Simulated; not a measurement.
**What moves the field gradients of LiBeH₃?**

Cell of run 1: a Materials Project structure (computed, not necessarily an observed phase), taken as it stands.

Space group P-1 (No. 2); a = 4.6995, b = 6.1779, c = 6.5120 Å, α = 96.64°, β = 100.23°, γ = 106.85°.

| site | Wyckoff | site symmetry | x | y | z |
| --- | --- | --- | --- | --- | --- |
| Li1 | 2i | 1 | 0.7708 | 0.3321 | 0.1867 |
| Li2 | 2i | 1 | 0.5794 | 0.3151 | 0.6635 |
| Be5 | 2i | 1 | 0.0877 | 0.2081 | 0.8716 |
| Be6 | 2i | 1 | 0.2375 | 0.1910 | 0.2594 |
| H9 | 2i | 1 | 0.8334 | 0.6115 | 0.6612 |
| H10 | 2i | 1 | 0.7360 | 0.6269 | 0.2289 |
| H11 | 2i | 1 | 0.1759 | 0.7397 | 0.0936 |
| H12 | 2i | 1 | 0.4808 | 0.8143 | 0.6221 |
| H13 | 2i | 1 | 0.6932 | 0.8042 | 0.9465 |
| H16 | 2i | 1 | 0.0277 | 0.9934 | 0.7291 |

One atom of each set is listed.

Relaxed positions (PBE, cell held):

Li1 (0.7707, 0.3346, 0.1855)
Li2 (0.5780, 0.3175, 0.6633)
Be5 (0.0854, 0.2079, 0.8709)
Be6 (0.2374, 0.1932, 0.2587)
H9 (0.8368, 0.6102, 0.6650)
H10 (0.7374, 0.6280, 0.2301)
H11 (0.1783, 0.7400, 0.0946)
H12 (0.4795, 0.8081, 0.6217)
H13 (0.6931, 0.8036, 0.9478)
H16 (0.0261, 0.9924, 0.7297)

All runs are DFT with the program (plane waves and PAW, scalar-relativistic unless spin–orbit coupling is named, Γ-centred meshes, Fermi–Dirac smearing where given) in this cell.

Run 1: PBE, atoms as given; 420 eV, 6×5×5 k-points, smearing 0.02 eV.
Run 2: PBE, atoms relaxed; 420 eV, 6×5×5 k-points, smearing 0.02 eV.
Run 3: r2SCAN, at the relaxed atoms; 500 eV, 6×5×5 k-points, smearing 0.02 eV.

```tsv
run	H9 V_zz (η)	H12 V_zz (η)	H16 V_zz (η)
1	0.84 (0.39)	0.80 (0.39)	1.08 (0.54)
2	0.84 (0.43)	0.80 (0.41)	1.09 (0.53)
3	?	?	?
```

V_zz in 10²¹ V/m²; 3 of the 10 sets of like atoms are followed.

Task: Estimate the row of run 3.

Result: H9: 0.84 (0.44); H12: 0.80 (0.41); H16: 1.11 (0.51). It lies nearest to run 2, from whose tensors on these sites it differs by 0.02 at most (largest principal value of the difference, on H16). Taken one at a time, the positions of the atoms (as given or relaxed) move the tensors on these sites by up to 0.03 (largest principal value of the change, on H12), the functional (r2SCAN with its higher cutoff) by 0.02 (H16).

Run times: 3 timed runs behind this (inputs of 20 atoms) took 34 to 73 s of wall time each, on one thread of Arm Neoverse V1. Launch command: `dft run input.yaml --threads 1 --pin off --max-ram 2560MiB --backend cpu --events-out ev --progress --plain --runs-dir out`. The hosts were shared, and the program was a development build.
